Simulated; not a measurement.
Eu vacancy in EuSnP, calculated

All numbers are calculated (PBEsol, collinear spin, no spin-orbit coupling; PAW set soft_2, 420 eV, k-mesh 3×3×3), not measured.

The relaxed host crystal (no gap at this level of theory):

```xyz
6
Lattice="4.1821 0.0000 0.0000 0.0000 4.1821 0.0000 0.0000 0.0000 8.5756" Properties=species:S:1:pos:R:3 pbc="T T T"
Eu    2.0911    0.0000    5.7483
Eu    0.0000    2.0911    2.8273
Sn    2.0911    0.0000    0.4259
Sn    0.0000    2.0911    8.1497
P     2.0911    0.0000    2.9151
P     0.0000    2.0911    5.6605
```

Supercell of 24 atoms, rows of the matrix [[0,2,0],[2,0,0],[0,0,-1]] times the cell vectors; Eu vacancy at (0.500, 0.000, 0.670) in fractions of the cell above. Atoms are relaxed at the host's cell. The cell loses 1 of its 8 Eu, so this is a heavily defective crystal.

Distances from the empty Eu site (Å), by shell of the perfect crystal:

| shell | perfect crystal | relaxed, charge 0 |
| --- | --- | --- |
| 1 P | 2.83 | 2.88 |
| 4 P | 2.96 | 3.02 |
| 1 Sn | 3.25 | 3.20 |
| 4 Sn | 3.81 | 3.77 |

```json
{"charge": "0", "moment of the cell (μB)": "46.11", "gap of the cell on the mesh (eV)": "0.00"}
```

At charge 0 the unpaired electrons sit on atoms with moments (μB): 7 Eu of 6.51 to 6.55.

Formation energy of the neutral defect: 4.33 eV, taking atoms from and to the elements' standard states (no corrections for gases), so it belongs to those chemical potentials alone.

Caveats: 4f shell without a U, which puts 4f levels too near the Fermi level; open f or d shells may hold a state above the lowest; small supercell, so energies and levels can be off by tenths of an eV; the atoms kept the symmetry of the start, so a distorted state could lie lower.

Removing Eu pushes the neighbouring P atoms outwards and draws the nearby Sn slightly inwards. This is the pattern expected for a missing cation: the phosphide-like P loses an attractive partner and leans towards its remaining Eu and Sn neighbours, while the more positive Sn is no longer repelled from the site. The shifts are small, probably because the Sn-P framework is stiff and the carriers screen the vacancy.

The narrow spread of the Eu moments, 6.51 to 6.55 μB, speaks against one Eu turning trivalent to make up for the lost electrons; in this state the deficit is shared among band states. The moment of the whole cell also falls short of seven parallel f spins per remaining Eu, so the shortfall is not merely spin missed by the atomic projection. It suggests partial 4f depletion, opposing polarisation of the valence states, or both. The parallel alignment of the Eu moments does not establish the magnetic ground state, since no other ordering is compared.

Wall time of the runs, where recorded: PBEsol single point (24 atoms), 52 s; PBEsol cell relaxation (6 atoms), 86 s; PBEsol relaxation (23 atoms), 4.4 min. They ran on 8 threads of Arm Neoverse V1. Launch command: `dft run input.yaml --threads 8 --pin off --max-ram 14336MiB --backend cpu --events-out ev --progress --plain --runs-dir out`. Each time covers all that its run computed. The machines were shared with other jobs. The program was a development build.
